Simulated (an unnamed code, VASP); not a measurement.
# One calculation of GaAs, two programs

```
CELL_PARAMETERS angstrom
3.99359 0.00000 0.00000
-1.99680 3.45855 0.00000
0.00000 0.00000 6.58611
ATOMIC_POSITIONS crystal
Ga 0.33333 0.66667 0.99998
Ga 0.66667 0.33333 0.49998
As 0.33333 0.66667 0.37402
As 0.66667 0.33333 0.87402
```

Measurements of this composition are mostly on another form, of space group No. 216.

Alike in both runs: task single point; functional PBE; k mesh 6 × 6 × 2; occupations gaussian, width 0.1 eV; no spin polarisation.

```csv
,VASP,unnamed code
version,VASP 6.6.1,unnamed code
potentials or method,"VASP PAW PBE potentials, release 64 (Ga_d, As)","scalar-relativistic, plane waves, PAW"
plane-wave cutoff (eV),520,420
valence electrons in the cell,36,56
```

The unnamed code gave:

| Quantity | Value |
| --- | --- |
| gap on the k mesh at the Fermi level (eV) | 0.47 |
| least direct gap on the mesh (eV) | 0.47 |
| pressure (GPa) | 2.7 |
| largest component of the traceless stress (GPa) | 0.29 |
| rms of the force components (eV/Å) | 0.011 |

Problem. Estimate VASP's values.

Solution. gap on the k mesh at the Fermi level (eV): 0.47; least direct gap on the mesh (eV): 0.47; pressure (GPa): 2.9; largest component of the traceless stress (GPa): 0.28; rms of the force components (eV/Å): 0.012.

Atom by atom the forces differ by 0.001 eV/Å (rms over components). The two sets of potentials don't hold the same shells in valence.

Caveats: the k mesh is coarse (spacing up to 0.48 Å⁻¹), so the values aren't converged.

Cost of the runs:

- unnamed code: 1.5 s of wall time on 1 thread (processor not recorded), started by `dft run input.yaml --threads 1 --pin off --max-ram 1331MiB --backend cpu --events-out ev --progress --plain --runs-dir out`.

Each run was timed once on a shared host, so it is rough. A time includes anything else that the run computed. The unnamed code was a development build. These times show the scale of the cost.
